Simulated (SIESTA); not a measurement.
# SiO2 in SIESTA: the effect of pseudo set

SiO2:

```
Si O
1.0
     4.23317    0.00000    0.00000
     0.00000    4.23317    0.00000
     0.00000    0.00000    2.69349
Si O
2 4
Direct
  0.00000 0.00000 0.00000
  0.50000 0.50000 0.50000
  0.80684 0.19316 0.50000
  0.30684 0.30684 0.00000
  0.19316 0.80684 0.50000
  0.69316 0.69316 0.00000
```

The cell comes from a database or a generator and needn't be the stable form of this composition.

Alike in all runs:

| Item | Value |
| --- | --- |
| Program | SIESTA 5.4.2 |
| Task | single point |
| Functional | PBE |
| Basis | DZP (energy shift 0.003 Ry) |
| Grid cutoff | 800 Ry |
| Energy shift | 0.003 Ry |
| k mesh | 6 × 6 × 10 |
| Occupations | fermi-dirac, width 0.05 eV |
| Spin | no spin polarisation |

Question: One run gave: pressure 3.1 GPa; largest force 0.06 eV/Å. Which pseudo set did it use?
A. PseudoDojo 0.4 stringent
B. PseudoDojo 0.4 standard
C. unnamed-code NC
D. SG15 1.2
E. PseudoDojo 0.5 standard

Answer: A.

```tsv
pseudo set	pressure (GPa)	largest force (eV/Å)
PseudoDojo 0.4 standard	2.4	0.04
PseudoDojo 0.4 stringent	3.1	0.06
PseudoDojo 0.5 standard	2.4	0.04
SG15 1.2	5.5	0.14
SPMS 1.0	2.4	0.04
unnamed-code NC	4.0	0.09
```

Caveats: the basis of atomic orbitals isn't converged, which shifts pressures, moduli and gaps.

Cost: 6 timed runs behind this (PBE single point; inputs of 6 atoms) took 4.9 to 5.1 min of wall time each (median 4.9 min), on one thread of Arm Neoverse N1. Launch command of the longest: `siesta SiO2.fdf > SiO2.out 2>&1`. The hosts were shared with other jobs.
